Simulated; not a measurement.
# PbO: a relaxation, part 2 of 3

This session takes PbO and sets out to relax the bulk.

DFT PBE+D3(BJ), scalar-relativistic, plane waves, PAW. Earlier steps stand in the parts before.

## (3) Full relaxation

The input, input.yaml:

```yaml
crystal:
  lattice:
    - [5.7907904808, 0.0, 0.0]
    - [0.0, 5.9551204944, 0.0]
    - [0.0, 0.0, 5.4517004526]
  atoms:
    - { symbol: O, position: [0.115667, 0.384477, 0.86705] }
    - { symbol: O, position: [0.615667, 0.615523, 0.86705] }
    - { symbol: O, position: [0.384333, 0.384477, 0.36705] }
    - { symbol: O, position: [0.884333, 0.615523, 0.36705] }
    - { symbol: Pb, position: [0.474081, 0.278627, 0.752484] }
    - { symbol: Pb, position: [0.974081, 0.721373, 0.752484] }
    - { symbol: Pb, position: [0.525919, 0.721373, 0.252484] }
    - { symbol: Pb, position: [0.025919, 0.278627, 0.252484] }
basis:
  ecutwfc: 420
kpoints:
  mp_grid: { grid: [6, 6, 6] }
hamiltonian:
  xc: pbe
  dispersion: d3bj
scf:
  occupations: { method: gaussian, width: 0.02 }
output:
  forces: true
  stress: true
  eigenvalues: true
relax:
  adjacent_minimum: "off"
  f_tol: 0.005
  max_steps: 80
  cell: { stress_tol: 0.05 }
```

Launch:

```sh
$ dft run input.yaml --threads 4 --pin off --max-ram 10240MiB --backend cpu --events-out ev --progress --plain --runs-dir out
```

What it wrote:

```text
Warning: RAYON_NUM_THREADS=4 ignored (pool sized by the plan → 4); use --threads N
Engine: dft, x86_64-unknown-linux-gnu
Pseudopotentials: kind: paw
Pseudopotential: O, paw, valence charge 6, recommended cutoff 420 eV (normal), O.paw
Pseudopotential: Pb, paw, valence charge 14, recommended cutoff 420 eV (normal), Pb.paw
Functional definition: PBE
  parameter kappa = 0.804
  parameter beta = 0.06672455060314922
  exchange = pbe_x(kappa = kappa, mu = beta*pi^2/3)
  correlation = pbe_c(beta = beta)
Crystal: 8 atoms, lattice volume = 188.001 Å³
Basis set: ecut = 420 eV, 3683 PW (Γ), exchange–correlation on 80×80×80 points (8 copies of the dense FFT grid, shifted against one another)
Bands: 48, of which v1, the nominal top of the filled ones, is band 40 counted from 1 (39 counted from 0)
Symmetry: 4 space group operations
Space group: Pca21 (ITA 29), of the structure as read, at distance tolerance 5.7e-5 Å
k-points: 64 of 216 (time reversal used)
Non-local potential: O, projectors of the file, l = 0: 2, l = 1: 2, l = 2: 1
Non-local potential: Pb, projectors of the file, l = 0: 2, l = 1: 2, l = 2: 2, l = 3: 2
PAW form: soft (Blöchl's): semilocal exchange-correlation on the pseudo side does not see the compensation charge
PAW one-centre angular grid: O, 110 points (default); XC on 64 Gauss nodes
PAW one-centre angular grid: Pb, 590 points (default); XC on 64 Gauss nodes
Initial density: superposition of atomic densities (neutral atoms: chi_scale 0, normalization atom), corrected by the library's trained network
Initial wavefunctions: pseudopotential atomic-orbital guess
Functional: x = pbe(κ = 0.804, μ = 0.2195149727645171), c = pbe(β = 0.06672455060314922)
SCF iter   1: F=—  HF=-49895.764916 eV  |F-HF|=—  |Δ(HF+E_count)|=         —  Δρ=1.62e-3  dr2=6.81e-3  ethr=1.77e-3  ⟨swp⟩=7.1  Hψ=13531  notcnv=0  defer=3
preconditioner: auto → Resta (q_TF=auto, 2.366 Å⁻¹)  ε∞=3.6  [insulator: Δε(μ)=2.279 eV  Ē_g=15.018 eV  σ=0.020 eV  W_gap=1.00  n_scr=32 (ndim 8)  ℏωp=24.2 eV  f_vac=0.083  D(μ)=0.00/eV (n_scr^D=0)  ε∞_Penn≈3.6]
SCF iter   2: F=—  HF=-49895.766194 eV  |F-HF|=—  |Δ(HF+E_count)|=   1.28e-3  Δρ=9.23e-4  dr2=9.83e-4  ethr=8.51e-6  ⟨swp⟩=3.1  Hψ=6846  notcnv=0  defer=207
SCF iter   3: F=—  HF=-49895.766528 eV  |F-HF|=—  |Δ(HF+E_count)|=   3.34e-4  Δρ=4.07e-4  dr2=3.54e-4  ethr=1.23e-6  ⟨swp⟩=2.0  Hψ=4775  notcnv=0  defer=207
SCF iter   4: F=—  HF=-49895.766719 eV  |F-HF|=—  |Δ(HF+E_count)|=   1.92e-4  Δρ=1.40e-4  dr2=3.19e-5  ethr=4.42e-7  ⟨swp⟩=2.0  Hψ=3903  notcnv=0  defer=207
SCF iter   5: F=—  HF=-49895.766829 eV  |F-HF|=—  |Δ(HF+E_count)|=   1.09e-4  Δρ=3.33e-5  dr2=2.17e-6  ethr=3.99e-8  ⟨swp⟩=2.5  Hψ=4657  notcnv=0  defer=207
SCF iter   6: F=—  HF=-49895.766831 eV  |F-HF|=—  |Δ(HF+E_count)|=   2.31e-6  Δρ=6.79e-6  dr2=1.10e-7  ethr=2.72e-9  ⟨swp⟩=2.0  Hψ=3889  notcnv=0  defer=207
SCF iter   7: F=-49895.766831 eV  HF=-49895.766831 eV  |F-HF|=5.29e-9  |Δ(HF+E_count)|=   1.84e-7  Δρ=1.56e-6  dr2=5.52e-9  ethr=1.25e-10  ⟨swp⟩=10.1  Hψ=14205  notcnv=0
SCF 1 converged in 7 iterations: F = -49895.766831 eV  dr2 = 5.52e-9
relax step   1: F+E_penalty+E_count = -49895.76683124 eV  Δ(F+E_penalty+E_count) = +0.000e0 eV  max|allowed force component| = 6.691e-2 eV/Å  Δτ_max = 0.0000 Å  P = -1.415 GPa  Ω = 188.001 Å³  (7 SCF iters, dr2 threshold 1.00e-7 eV, accepted)
Crystal: 8 atoms, lattice volume = 172.514 Å³
Basis set: ecut = 420 eV, 3361 PW (Γ), exchange–correlation on 80×80×80 points (8 copies of the dense FFT grid, shifted against one another)
Initial density: handed on by an earlier stage of this run
Initial wavefunctions: those handed on with the density
iter 1 solved again at ethr=7.86e-5 eV; its pass at ethr=3.10e-3 eV (dr2=6.29e-2 eV) is discarded
SCF iter   1: F=—  HF=-49895.888920 eV  |F-HF|=—  |Δ(HF+E_count)|=         —  Δρ=6.36e-3  dr2=6.80e-2  ethr=7.86e-5  ⟨swp⟩=2.6  Hψ=17861  notcnv=0
preconditioner: auto → Resta (q_TF=auto, 2.400 Å⁻¹)  ε∞=3.8  [insulator: Δε(μ)=2.202 eV  Ē_g=15.106 eV  σ=0.020 eV  W_gap=1.00  n_scr=32 (ndim 8)  ℏωp=25.3 eV  f_vac=0.011  D(μ)=0.00/eV (n_scr^D=0)  ε∞_Penn≈3.8]
SCF iter   2: F=—  HF=-49895.876505 eV  |F-HF|=—  |Δ(HF+E_count)|=   1.24e-2  Δρ=3.12e-3  dr2=1.37e-2  ethr=7.86e-5  ⟨swp⟩=4.1  Hψ=6391  notcnv=0
SCF iter   3: F=—  HF=-49895.875303 eV  |F-HF|=—  |Δ(HF+E_count)|=   1.20e-3  Δρ=1.26e-3  dr2=2.25e-3  ethr=1.71e-5  ⟨swp⟩=4.0  Hψ=6624  notcnv=0
SCF iter   4: F=—  HF=-49895.875191 eV  |F-HF|=—  |Δ(HF+E_count)|=   1.13e-4  Δρ=5.36e-4  dr2=5.61e-4  ethr=2.81e-6  ⟨swp⟩=2.0  Hψ=4471  notcnv=0
SCF iter   5: F=—  HF=-49895.875191 eV  |F-HF|=—  |Δ(HF+E_count)|=   4.46e-7  Δρ=1.60e-4  dr2=5.61e-5  ethr=7.01e-7  ⟨swp⟩=2.0  Hψ=3814  notcnv=0
SCF iter   6: F=—  HF=-49895.875210 eV  |F-HF|=—  |Δ(HF+E_count)|=   1.87e-5  Δρ=3.11e-5  dr2=1.97e-6  ethr=7.01e-8  ⟨swp⟩=2.0  Hψ=3982  notcnv=0
SCF iter   7: F=-49895.875211 eV  HF=-49895.875211 eV  |F-HF|=6.26e-8  |Δ(HF+E_count)|=   1.68e-6  Δρ=4.87e-6  dr2=4.56e-8  ethr=1.00e-9  ⟨swp⟩=7.8  Hψ=14587  notcnv=0
SCF 2 converged in 7 iterations: F = -49895.875211 eV  dr2 = 4.56e-8
relax step   2: F+E_penalty+E_count = -49895.87521143 eV  Δ(F+E_penalty+E_count) = -1.084e-1 eV  max|allowed force component| = 8.920e-2 eV/Å  Δτ_max = 0.0738 Å  P = +0.228 GPa  Ω = 172.514 Å³  energy of the carried Pulay correction = +2.698e-2 eV  (7 SCF iters, dr2 threshold 8.00e-7 eV, accepted)
Crystal: 8 atoms, lattice volume = 161.102 Å³
Basis set: ecut = 420 eV, 3165 PW (Γ), exchange–correlation on 80×80×80 points (8 copies of the dense FFT grid, shifted against one another)
iter 1 solved again at ethr=2.15e-4 eV; its pass at ethr=3.10e-3 eV (dr2=1.72e-1 eV) is discarded
SCF iter   1: F=—  HF=-49895.920448 eV  |F-HF|=—  |Δ(HF+E_count)|=         —  Δρ=1.55e-2  dr2=1.74e-1  ethr=2.15e-4  ⟨swp⟩=2.0  Hψ=17597  notcnv=0
preconditioner: auto → Resta (q_TF=auto, 2.428 Å⁻¹)  ε∞=3.9  [insulator: Δε(μ)=2.139 eV  Ē_g=15.288 eV  σ=0.020 eV  W_gap=1.00  n_scr=32 (ndim 8)  ℏωp=26.2 eV  f_vac=0.003  D(μ)=0.00/eV (n_scr^D=0)  ε∞_Penn≈3.9]
SCF iter   2: F=—  HF=-49895.899241 eV  |F-HF|=—  |Δ(HF+E_count)|=   2.12e-2  Δρ=7.63e-3  dr2=4.93e-2  ethr=2.15e-4  ⟨swp⟩=2.0  Hψ=3585  notcnv=0
SCF iter   3: F=—  HF=-49895.896389 eV  |F-HF|=—  |Δ(HF+E_count)|=   2.85e-3  Δρ=1.09e-3  dr2=2.09e-3  ethr=6.16e-5  ⟨swp⟩=3.1  Hψ=6151  notcnv=0
SCF iter   4: F=—  HF=-49895.896754 eV  |F-HF|=—  |Δ(HF+E_count)|=   3.65e-4  Δρ=2.67e-4  dr2=1.26e-4  ethr=2.61e-6  ⟨swp⟩=2.1  Hψ=3980  notcnv=0
SCF iter   5: F=—  HF=-49895.896739 eV  |F-HF|=—  |Δ(HF+E_count)|=   1.52e-5  Δρ=8.36e-5  dr2=9.29e-6  ethr=1.58e-7  ⟨swp⟩=2.9  Hψ=5512  notcnv=0
SCF iter   6: F=-49895.896751 eV  HF=-49895.896751 eV  |F-HF|=4.53e-7  |Δ(HF+E_count)|=   1.23e-5  Δρ=1.78e-5  dr2=4.83e-7  ethr=6.22e-10  ⟨swp⟩=6.1  Hψ=16052  notcnv=0
SCF 3 converged in 6 iterations: F = -49895.896751 eV  dr2 = 4.83e-7
relax step   3: F+E_penalty+E_count = -49895.89675126 eV  Δ(F+E_penalty+E_count) = -2.154e-2 eV  max|allowed force component| = 5.185e-1 eV/Å  Δτ_max = 0.1967 Å  P = +2.069 GPa  Ω = 161.102 Å³  energy of the carried Pulay correction = +4.840e-2 eV  (6 SCF iters, dr2 threshold 4.97e-7 eV, accepted)
[... from here on, the SCF cycles and remarks between the steps are left out ...]
relax step   4: F+E_penalty+E_count = -49895.95799751 eV  Δ(F+E_penalty+E_count) = -6.125e-2 eV  max|allowed force component| = 7.763e-2 eV/Å  Δτ_max = 0.0511 Å  P = +0.137 GPa  Ω = 160.841 Å³  energy of the carried Pulay correction = +4.891e-2 eV  (6 SCF iters, dr2 threshold 8.00e-7 eV, accepted)
relax step   5: F+E_penalty+E_count = -49895.96758857 eV  Δ(F+E_penalty+E_count) = -9.591e-3 eV  max|allowed force component| = 5.485e-2 eV/Å  Δτ_max = 0.0307 Å  P = -0.389 GPa  Ω = 164.471 Å³  energy of the carried Pulay correction = +4.193e-2 eV  (6 SCF iters, dr2 threshold 4.43e-7 eV, accepted)
relax step   6: F+E_penalty+E_count = -49895.98489708 eV  Δ(F+E_penalty+E_count) = -1.731e-2 eV  max|allowed force component| = 3.680e-2 eV/Å  Δτ_max = 0.0275 Å  P = -0.219 GPa  Ω = 162.861 Å³  energy of the carried Pulay correction = +4.501e-2 eV  (6 SCF iters, dr2 threshold 4.62e-7 eV, accepted)
relax step   7: F+E_penalty+E_count = -49896.00134704 eV  Δ(F+E_penalty+E_count) = -1.645e-2 eV  max|allowed force component| = 1.227e-1 eV/Å  Δτ_max = 0.0996 Å  P = +0.485 GPa  Ω = 157.769 Å³  energy of the carried Pulay correction = +5.492e-2 eV  (6 SCF iters, dr2 threshold 2.69e-7 eV, accepted)
relax step   8: F+E_penalty+E_count = -49896.02500625 eV  Δ(F+E_penalty+E_count) = -2.366e-2 eV  max|allowed force component| = 1.573e-2 eV/Å  Δτ_max = 0.0904 Å  P = -0.063 GPa  Ω = 158.204 Å³  energy of the carried Pulay correction = +5.407e-2 eV  (6 SCF iters, dr2 threshold 8.00e-7 eV, accepted)
relax step   9: F+E_penalty+E_count = -49896.02709941 eV  Δ(F+E_penalty+E_count) = -2.093e-3 eV  max|allowed force component| = 4.275e-2 eV/Å  Δτ_max = 0.0318 Å  P = +0.242 GPa  Ω = 157.821 Å³  energy of the carried Pulay correction = +5.482e-2 eV  (6 SCF iters, dr2 threshold 4.27e-8 eV, accepted)
relax step  10: F+E_penalty+E_count = -49896.02694105 eV  Δ(F+E_penalty+E_count) = +1.584e-4 eV  max|allowed force component| = 4.569e-2 eV/Å  Δτ_max = 0.0104 Å  P = -0.070 GPa  Ω = 157.735 Å³  energy of the carried Pulay correction = +5.499e-2 eV  (6 SCF iters, dr2 threshold 1.74e-7 eV, rejected (line search))
relax step  11: F+E_penalty+E_count = -49896.02729444 eV  Δ(F+E_penalty+E_count) = -1.950e-4 eV  max|allowed force component| = 1.393e-2 eV/Å  Δτ_max = 0.0052 Å  P = +0.077 GPa  Ω = 157.969 Å³  energy of the carried Pulay correction = +5.453e-2 eV  (7 SCF iters, accepted)
relax step  12: F+E_penalty+E_count = -49896.02727867 eV  Δ(F+E_penalty+E_count) = +1.577e-5 eV  max|allowed force component| = 4.697e-4 eV/Å  Δτ_max = 0.0042 Å  P = -0.000 GPa  Ω = 158.020 Å³  energy of the carried Pulay correction = +5.443e-2 eV  (6 SCF iters, dr2 threshold 1.86e-8 eV, accepted)
relax step  13: F+E_penalty+E_count = -49896.00725399 eV  Δ(F+E_penalty+E_count) = +2.002e-2 eV  max|allowed force component| = 4.901e-4 eV/Å  Δτ_max = 0.0000 Å  P = -0.256 GPa  Ω = 158.020 Å³  stress off target by 3.00e-1 GPa  SCF on the basis re-selected at this cell (its energy is not comparable with the rows above)  (6 SCF iters)
relax step  14: F+E_penalty+E_count = -49896.01184942 eV  Δ(F+E_penalty+E_count) = -4.595e-3 eV  max|allowed force component| = 7.762e-3 eV/Å  Δτ_max = 0.0110 Å  P = +0.048 GPa  Ω = 156.187 Å³  energy of the carried Pulay correction = +3.549e-3 eV  (6 SCF iters, dr2 threshold 2.26e-7 eV, accepted)
relax step  15: F+E_penalty+E_count = -49896.01161364 eV  Δ(F+E_penalty+E_count) = +2.358e-4 eV  max|allowed force component| = 1.234e-3 eV/Å  Δτ_max = 0.0030 Å  P = +0.006 GPa  Ω = 156.399 Å³  energy of the carried Pulay correction = +3.147e-3 eV  (6 SCF iters, dr2 threshold 2.89e-8 eV, accepted)
iter 1 solved again at ethr=1.00e-7 eV; its pass at ethr=3.10e-3 eV (dr2=8.00e-5 eV) is discarded
SCF iter   1: F=—  HF=-49896.008394 eV  |F-HF|=—  |Δ(HF+E_count)|=         —  Δρ=6.57e-5  dr2=1.17e-6  ethr=1.00e-7  ⟨swp⟩=4.0  Hψ=22895  notcnv=0
preconditioner: auto → Resta (q_TF=auto, 2.440 Å⁻¹)  ε∞=4.0  [insulator: Δε(μ)=2.051 eV  Ē_g=15.248 eV  σ=0.020 eV  W_gap=1.00  n_scr=34 (ndim 8)  ℏωp=26.6 eV  f_vac=0.005  D(μ)=0.00/eV (n_scr^D=0)  ε∞_Penn≈4.0]
SCF iter   2: F=—  HF=-49896.008473 eV  |F-HF|=—  |Δ(HF+E_count)|=   7.94e-5  Δρ=3.07e-5  dr2=1.94e-7  ethr=1.46e-9  ⟨swp⟩=2.1  Hψ=5655  notcnv=0
SCF iter   3: F=—  HF=-49896.008473 eV  |F-HF|=—  |Δ(HF+E_count)|=   5.02e-7  Δρ=7.09e-6  dr2=1.06e-8  ethr=2.43e-10  ⟨swp⟩=2.0  Hψ=5632  notcnv=0
SCF iter   4: F=—  HF=-49896.008474 eV  |F-HF|=—  |Δ(HF+E_count)|=   3.11e-8  Δρ=3.30e-7  dr2=8.14e-11  ethr=1.32e-11  ⟨swp⟩=2.0  Hψ=5632  notcnv=0
iter 5 did not close the SCF: its close was put off for the readings that it lacked (scf_convergence_deferred on its scf_iter line)
SCF iter   5: F=-49896.008474 eV  HF=-49896.008474 eV  |F-HF|=2.18e-11  |Δ(HF+E_count)|=  8.73e-11  Δρ=7.66e-8  dr2=1.48e-11  ethr=1.00e-12  ⟨swp⟩=1.0  Hψ=3072  notcnv=0
iter 6 did not close the SCF: its close was put off for the readings that it lacked (scf_convergence_deferred on its scf_iter line)
SCF iter   6: F=-49896.008474 eV  HF=-49896.008474 eV  |F-HF|=7.28e-12  |Δ(HF+E_count)|=  7.28e-12  Δρ=1.54e-8  dr2=4.66e-13  ethr=1.00e-12  ⟨swp⟩=1.0  Hψ=3072  notcnv=0
iter 7 did not close the SCF: its close was put off for the readings that it lacked (scf_convergence_deferred on its scf_iter line)
SCF iter   7: F=-49896.008474 eV  HF=-49896.008474 eV  |F-HF|=7.28e-12  |Δ(HF+E_count)|=  7.28e-12  Δρ=3.51e-9  dr2=2.06e-14  ethr=1.00e-12  ⟨swp⟩=1.0  Hψ=3072  notcnv=0
iter 8 did not close the SCF: its close was put off for the readings that it lacked (scf_convergence_deferred on its scf_iter line)
SCF iter   8: F=-49896.008474 eV  HF=-49896.008474 eV  |F-HF|=1.46e-11  |Δ(HF+E_count)|=    0.00e0  Δρ=8.30e-10  dr2=1.13e-15  ethr=1.00e-12  ⟨swp⟩=1.0  Hψ=3072  notcnv=0
SCF iter   9: F=-49896.008474 eV  HF=-49896.008474 eV  |F-HF|=2.91e-11  |Δ(HF+E_count)|=  1.46e-11  Δρ=1.76e-10  dr2=2.98e-17  ethr=1.00e-12  ⟨swp⟩=2.2  Hψ=6894  notcnv=0
SCF 16 converged in 9 iterations: F = -49896.008474 eV  dr2 = 2.98e-17
relax step  16: F+E_penalty+E_count = -49896.00847351 eV  Δ(F+E_penalty+E_count) = +3.140e-3 eV  max|allowed force component| = 1.233e-3 eV/Å  Δτ_max = 0.0000 Å  P = -0.018 GPa  Ω = 156.399 Å³  stress off target by 2.60e-2 GPa  SCF on the basis re-selected at this cell (its energy is not comparable with the rows above)  (9 SCF iters)
basis re-selected at this cell: Δ(F+E_penalty+E_count) = +3.140e-3 eV, ΔP = -0.024 GPa vs the last step (what re-selecting the basis moved, of the pressure what is left beyond the Pulay correction that the steps carried, after the strain that the cell walked since its last selection, with what the two solves' SCF thresholds leave and, on support functions, any second-order correction that the steps lacked; it is no measure of the basis error at this ecutwfc). This SCF's stress stands 2.60e-2 GPa from its target on what of the cell is left free (relax.cell.stress_tol is 5.00e-2 GPa) and its largest allowed force component is 1.23e-3 eV/Å (relax.f_tol is 5.00e-3 eV/Å): within both
SCF converged after 9 iterations
Free energy (F): -49896.008474 eV
Harris-Foulkes:  -49896.008474 eV  (|F-HF|=2.91e-11)
Internal energy: -49896.008474 eV  (E = F + TS)
E sigma→0 (E₀):  -49896.008474 eV
Fermi energy:    9.120054 eV
--- Per-component energies (eV) ---
  E_band       = -192.106456
  E_kinetic    = 1851.368598
  E_local      = -6063.010799  (includes V_loc(G=0)·N_el)
  E_nonlocal   = 1595.476976
  E_hartree    = 2404.997137
  E_xc         = -1177.866653
  E_vxc        = -905.751885  (∫ρ·V_xc dr)
  E_paw        = -42253.983921  (= ΣΔE_a)
  E_vpaw       = -1480.193255  (= ΣTr[D̂ρ^β])
  E_aug_tail   = 0.009635  (compensation charges beyond the density's cutoff)
  E_ewald      = -6251.046119
  E_disp       = -1.953328  (pairwise vdW)
  E_smearing   = -0.000000  (= −TS)
  E_closure    = -0.000000  (closes the sum)
  Σ components = -49896.008474   (vs F -49896.008474, Δ=0.00e0)
--- Forces (eV/Å), atoms counted from 1 ---
  atom   1  O     -0.00042708    -0.00013144    -0.00003060
  atom   2  O     -0.00042708     0.00013144    -0.00003060
  atom   3  O      0.00042708    -0.00013144    -0.00003060
  atom   4  O      0.00042708     0.00013144    -0.00003060
  atom   5  Pb     0.00123263     0.00105185     0.00003057
  atom   6  Pb     0.00123263    -0.00105185     0.00003057
  atom   7  Pb    -0.00123263    -0.00105185     0.00003057
  atom   8  Pb    -0.00123263     0.00105185     0.00003057
  max |Σ_I F_I| component: 1.31e-7 eV/Å
--- Stress (GPa, compression-positive) ---
       -0.015681       0.000000       0.000000
        0.000000      -0.025999       0.000000
        0.000000       0.000000      -0.012630
  P = ⅓ Tr σ = -0.0181 GPa (-0.181 kbar)
--- Band table (eV; the first three rows and the last of 64) ---
  k-point 0: bands = ["-9.3385", "-9.2917", "-9.2026", "-9.1193", "-7.4211", "-7.3703", "-7.3552", "-7.3494", "-7.3271", "-7.2927", "-7.2744", "-7.2193", "-7.2066", "-7.1867", "-7.1517", "-7.1505", "-7.1416", "-7.1355", "-7.1201", "-7.1054", "-7.0829", "-6.1230", "-6.1048", "-6.0081", "1.4038", "1.7678", "1.9173", "2.6532", "3.7194", "4.2779", "4.2841", "5.4060", "5.6326", "6.1342", "6.2319", "6.2957", "6.8661", "6.8861", "7.7031", "8.0177", "11.4895", "11.9900", "12.6410", "13.4467", "13.7353", "14.0276", "15.1431", "15.2058"]
  k-point 1: bands = ["-9.2805", "-9.2551", "-9.1759", "-9.0954", "-7.4039", "-7.3608", "-7.3431", "-7.3417", "-7.3177", "-7.2851", "-7.2799", "-7.2239", "-7.2109", "-7.1946", "-7.1608", "-7.1563", "-7.1446", "-7.1428", "-7.1280", "-7.1257", "-7.0787", "-6.1460", "-6.1450", "-6.1295", "1.2283", "1.4845", "1.8512", "2.1209", "4.3147", "4.3331", "4.5747", "5.7969", "5.9448", "6.0461", "6.1626", "6.3103", "6.7862", "7.3165", "7.5229", "8.0188", "11.5480", "12.1490", "12.4834", "13.4219", "13.5736", "13.9223", "14.4955", "15.1585"]
  k-point 2: bands = ["-9.1740", "-9.1513", "-9.1257", "-9.0512", "-7.3563", "-7.3369", "-7.3282", "-7.3034", "-7.2972", "-7.2870", "-7.2680", "-7.2331", "-7.2174", "-7.2133", "-7.1916", "-7.1852", "-7.1707", "-7.1515", "-7.1492", "-7.1460", "-7.0295", "-6.4812", "-6.1913", "-6.1826", "0.9236", "1.0312", "1.6549", "1.6738", "4.5716", "4.6135", "5.4890", "5.7710", "6.0158", "6.1124", "6.6178", "6.6715", "7.1356", "7.1705", "7.6867", "8.0242", "11.7650", "12.4519", "12.6394", "12.8286", "13.3992", "13.4860", "13.8476", "14.2975"]
  k-point 63: bands = ["-9.0356", "-9.0356", "-9.0356", "-9.0356", "-7.3397", "-7.3397", "-7.3397", "-7.3397", "-7.2869", "-7.2869", "-7.2869", "-7.2869", "-7.1705", "-7.1705", "-7.1705", "-7.1705", "-7.1375", "-7.1375", "-7.1375", "-7.1375", "-6.6351", "-6.6351", "-6.6351", "-6.6351", "0.8645", "0.8645", "0.8645", "0.8645", "6.0739", "6.0739", "6.0739", "6.0739", "6.7199", "6.7199", "6.7199", "6.7199", "7.6270", "7.6270", "7.6270", "7.6270", "10.5322", "10.5322", "10.5322", "10.5322", "14.9038", "14.9038", "14.9038", "14.9038"]
--- Relaxed structure (14 steps of the walk, 13 accepted, 2 SCFs on fresh bases) ---
  F+E_penalty+E_count = -49896.00847351 eV   max|allowed force component| = 1.233e-3 eV/Å   (the final SCF, on the basis selected at the relaxed cell)
  cell:  # Å, volume = 156.3986 Å³
    - [5.545336620564628, 1.7356791792087023e-17, -3.114905364357487e-33]
    - [1.7849339716364887e-17, 5.885994681473621, 8.909176984917667e-33]
    - [-2.9325065448280343e-33, 8.15603382780297e-33, 4.791650735230374]
  atoms:
    - { symbol: O, position: [0.08905171101258956, 0.3598731612060832, 0.8097806305872884] }
    - { symbol: O, position: [0.5890517110125896, 0.640126838793917, 0.8097806305872884] }
    - { symbol: O, position: [0.4109482889874103, 0.3598731612060832, 0.30978063058728833] }
    - { symbol: O, position: [0.9109482889874106, 0.640126838793917, 0.30978063058728833] }
    - { symbol: Pb, position: [0.4891285824351574, 0.26809496058803517, 0.8097533694127118] }
    - { symbol: Pb, position: [0.9891285824351571, 0.7319050394119652, 0.8097533694127118] }
    - { symbol: Pb, position: [0.5108714175648426, 0.7319050394119652, 0.30975336941271175] }
    - { symbol: Pb, position: [0.010871417564842537, 0.26809496058803517, 0.30975336941271175] }
```

It took 3.7 min on 4 threads of Intel Xeon Platinum 8488C (Sapphire Rapids), shared host; peak memory 0.83 GiB.

Relaxation path:

```
step  E - E(step 1) (eV/cell)  largest force component (eV/Å)  pressure (GPa)  volume (Å³)
   1                   0.0000                          0.0669           -1.41       188.00
   2                  -0.1084                          0.0892            0.23       172.51
   3                  -0.1299                          0.5185            2.07       161.10
   4                  -0.1912                          0.0776            0.14       160.84
   5                  -0.2008                          0.0548           -0.39       164.47
   6                  -0.2181                          0.0368           -0.22       162.86
   7                  -0.2345                          0.1227            0.49       157.77
   8                  -0.2582                          0.0157           -0.06       158.20
   9                  -0.2603                          0.0428            0.24       157.82
  10                  -0.2601                          0.0457           -0.07       157.73
  11                  -0.2605                          0.0139            0.08       157.97
  12                  -0.2604                          0.0005            0.00       158.02
  13                  -0.2404                          0.0005           -0.26       158.02
  14                  -0.2450                          0.0078            0.05       156.19
  15                  -0.2448                          0.0012            0.01       156.40
  16                  -0.2416                          0.0012           -0.02       156.40
```

Step 1 is the start. Steps 13, 16 each repeat the geometry before them on a plane-wave basis chosen anew, so the energy can jump there without any move. Step 10 was tried and not accepted.

|  | before | after | change |
| --- | --- | --- | --- |
| a (Å) | 5.791 | 5.545 | -4.2 % |
| b (Å) | 5.955 | 5.886 | -1.2 % |
| c (Å) | 5.452 | 4.792 | -12.1 % |
| volume (Å³/atom) | 23.50 | 19.55 | -16.8 % |
| shortest distance (Å) | 2.255 | 2.259 | +0.2 % |
| space group (0.01 Å) | Pca2_1 | Pbcm | changed |

(Continued in part 3 of 3.)
